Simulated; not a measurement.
**⁴⁵Sc nuclear quadrupole resonance in SrSc2O4**

Cell: a computed structure from the Materials Project (it need not be an observed phase), whose atoms a relaxation with PBE at fixed cell left in place.

```cif
data_SrSc2O4
_symmetry_space_group_name_H-M 'Fd-3m:1'
_symmetry_Int_Tables_number 227
_cell_length_a 9.3307
_cell_length_b 9.3307
_cell_length_c 9.3307
_cell_angle_alpha 90.000
_cell_angle_beta 90.000
_cell_angle_gamma 90.000
loop_
_atom_site_label
_atom_site_type_symbol
_atom_site_symmetry_multiplicity
_atom_site_Wyckoff_symbol
_atom_site_fract_x
_atom_site_fract_y
_atom_site_fract_z
Sr Sr 8 a 0.5000 0.5000 0.0000
Sc Sc 16 d 0.1250 0.3750 0.8750
O O 32 e 0.8949 0.8949 0.3949
```

One atom of each set is listed; the run and its k-mesh use a cell of 14 atoms with edges of 6.60, 6.60, 6.60 Å.

All values are calculated (DFT, PBE, plane waves and PAW, scalar-relativistic, 420 eV cutoff, Γ-centred 4×4×4 k-points, Fermi–Dirac smearing 0.02 eV), not measured.

⁴⁵Sc: I = 7/2, Q = -220.0 mb (year-2017 value). Static lattice, zero field.

(1) The simulated lines lie at 1.63, 3.27, 4.90 MHz. What are |C_Q|, η and |V_zz| at Sc?

Results:

(1) For I = 7/2 and η = 0 the lines are |C_Q|/14 times 1, 2 and 3; η shifts the lowest up most. Here |C_Q| = 22.9 MHz, η = 0.00 and |V_zz| = 4.30 × 10²¹ V/m². The calculation gives V_zz negative; the lines don't show the sign. The site has 6 O at 2.16 Å.

An axis of threefold or higher order runs through Sc, so V_zz lies along it and η is zero.

The run behind this (14 atoms in its input) needed 16 s (wall time) on one thread of Arm Neoverse V1. The command was `dft run input.yaml --threads 1 --pin off --max-ram 2560MiB --backend cpu --events-out ev --progress --plain --runs-dir out`. The host was shared with other jobs. The program was a development build.
